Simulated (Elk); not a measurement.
## YN: largest V_zz against volume scale

Results calculated with Elk 11.2.3 patched, not measured. All-electron APW+lo DFT of a crystal at fixed atoms, scaled to volume_scale times the given cell; pressure positive in compression, energy less spherical unpolarised free atoms, largest_vzz the field gradient of largest size among the nuclei.

The cell before it is scaled or strained (space group P6_3/mmc, No. 194):
```
cell vectors (Å)
   4.0399     0.0000     0.0000
  -2.0199     3.4986     0.0000
   0.0000     0.0000     4.9298
atoms (fractions of the cell vectors)
Y   0.33333  0.66667  0.75000
Y   0.66667  0.33333  0.25000
N   0.33333  0.66667  0.25000
N   0.66667  0.33333  0.75000
```

Settings of every row: method all-electron APW+lo; functional PBE; relativity scalar; k mesh 7x7x5; filling fermi-dirac; smearing width 0.0272 eV; radius times cutoff 8; density cutoff 16 1/bohr; wave l max 10; potential l max 7; inner l max 3; radial mesh scale 2; empty states per atom 8; radial step 4; loop limit 120; point nuclei yes; added local orbitals none.

Atom:
```csv
element,start moment (sign of the seed field),sphere radius (Å)
Y,0,1.2647
Y,0,1.2647
N,0,0.8731
N,0,0.8731
```

Limits: the cell comes from a prototype or a list of computed structures and needn't be the stable phase.

```csv
row,volume scale,V (Å³/atom),largest V_zz (1e21 V/m^2)
1,0.94,16.374,-2.854
2,0.96,16.723,?
3,0.98,17.071,-2.518
4,0.99,17.245,-2.442
5,1,17.42,-2.369
6,1.01,17.594,-2.297
7,1.02,17.768,-2.229
8,1.04,18.116,-2.098
9,1.06,18.465,-1.979
```

Question: what largest V_zz should row 2 give?

Worked fit of largest V_zz. Take t = volume scale − 1. The shown rows have t = -0.06, -0.02, -0.01, 0, 0.01, 0.02, 0.04, 0.06. Least squares give largest V_zz = −2.3683 + 7.285 × t − 13.36 × t² 1e21 V/m^2; a straight line predicts inner rows, each left out in turn, worse (root mean square 0.015 against 0.001 1e21 V/m^2). The rows lie off it by -0.001, 0.001, 0.000, -0.001, 0.000, -0.001, 0.000, 0.000. The withheld row has t = -0.04, so the fit gives −2.3683 + 7.285 × (-0.04) − 13.36 × (-0.04)² = -2.681 1e21 V/m^2.

The calculation gave -2.681 1e21 V/m^2. The fit meets it to the printed digit.

Timing: 9 timed runs behind this (inputs of 4 atoms) needed 91 s to 4 min of wall time each (median 2.3 min), on one thread of Arm Neoverse N1 or Arm Neoverse V1. Launch command: `OMP_NUM_THREADS=1 elk`. The hosts were shared with other jobs.
